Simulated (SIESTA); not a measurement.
PbO (Litharge):

```
CELL_PARAMETERS angstrom
3.99000 0.00000 0.00000
0.00000 3.99000 0.00000
0.00000 0.00000 5.01000
ATOMIC_POSITIONS crystal
Pb 0.50000 0.00000 0.76000
Pb 0.00000 0.50000 0.24000
O 0.50000 0.50000 0.00000
O 0.00000 0.00000 0.00000
```

Base run:

- Program: SIESTA 5.4.2
- Functional: PBE
- Potentials or basis: PseudoDojo 0.4 standard (PBE files)
- Basis: DZP (energy shift 0.003 Ry; two zetas on semicore shells)
- Grid cutoff: 800 Ry
- Energy shift: 0.003 Ry
- k mesh: 7 × 7 × 6
- Occupations: fermi-dirac, width 0.05 eV
- Spin: no spin polarisation

Its results: band gap on the k mesh 1.38 eV, indirect (least direct gap 2.29 eV); pressure 5.6 GPa; largest force 0.432 eV/Å.

**Question.** The run is repeated on the same cell with these changes: functional from PBE to LDA; potentials or basis from PseudoDojo 0.4 standard (PBE files) to PseudoDojo 0.4 standard (LDA files). What comes out?

**Answer.** Band gap on the k mesh 1.35 eV, indirect (least direct gap 2.20 eV); pressure -1.0 GPa; largest force 0.169 eV/Å.

Caveats: spin-orbit coupling is left out, which as a rule narrows the gap of such compounds by several tenths of an eV; the mesh misses the band edges, which the band path finds closer together; the basis of atomic orbitals isn't converged, which shifts pressures, moduli and gaps.

Wall time of the runs with 4 atoms in the input: PBE band structure, 1.8 min on one thread of Arm Neoverse V1; LDA band structure, 4.1 min on one thread of Intel Xeon at 2.5 GHz (Skylake/Cascade Lake). Launch command of the longer: `siesta < PbO.fdf > PbO.out 2>&1`. This isn't a like-for-like benchmark. The hosts were shared with other jobs.
